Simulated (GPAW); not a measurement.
MnAu in GPAW: the effect of target pressure

The system is MnAu.

```
CELL_PARAMETERS angstrom
3.18872 0.00000 0.00000
0.00000 3.18872 0.00000
0.00000 0.00000 3.30986
ATOMIC_POSITIONS crystal
Au 0.00000 0.00000 0.00000
Mn 0.50000 0.50000 0.50000
```

The cell comes from a database or a generator and needn't be the stable form of this composition.

Alike in all runs:

* Program: GPAW 26.7.0
* Task: relaxation of cell and atoms
* Functional: PBEsol
* Potentials or basis: PAW data sets generated in the run's folder for this functional
* Cutoff: 600 eV
* Basis: pw
* k mesh: 6 × 6 × 5
* Occupations: fermi-dirac, width 0.05 eV
* Spin: collinear spin, ferromagnetic start
* Starting moments: [0.0, 4.0] μB

Each run relaxes the cell or the atoms first.

```csv
target pressure,target pressure,relaxed volume (Å³/atom)
0 GPa,-,?
2 GPa,2 GPa,15.65
5 GPa,5 GPa,15.37
10 GPa,10 GPa,14.96
20 GPa,20 GPa,14.26
30 GPa,30 GPa,13.72
```

Question: What does the run with target pressure 0 GPa give?

Answer: Relaxed volume 15.86 Å³/atom.

Worked out: In Murnaghan's law V^(-B') rises as a straight line in P. The other rows fit best with B' = 4.2, V0 = 15.86 Å³/atom and B0 = 150 GPa, which gives 15.86 Å³/atom at 0 GPa, against the run's 15.86.

Caveats: all runs use coarse meshes; with these Cu and Au data sets, volumes or pressures lay over 1.5 % or 2 GPa off other programs in two to four cells of ten; each step starts from the last one's moments, so a moment once lost doesn't come back; the real-space grid changes only in steps as the cell moves; the volume moved by over 15 % at a fixed basis, so the end points are rough (some runs).

Time and hardware: 6 timed runs behind this (PBEsol cell relaxation; inputs of 2 atoms) needed 2.9 to 5.4 min of wall time each (median 4 min), on one thread of Arm Neoverse V1. The hosts were shared, so the times are rough.
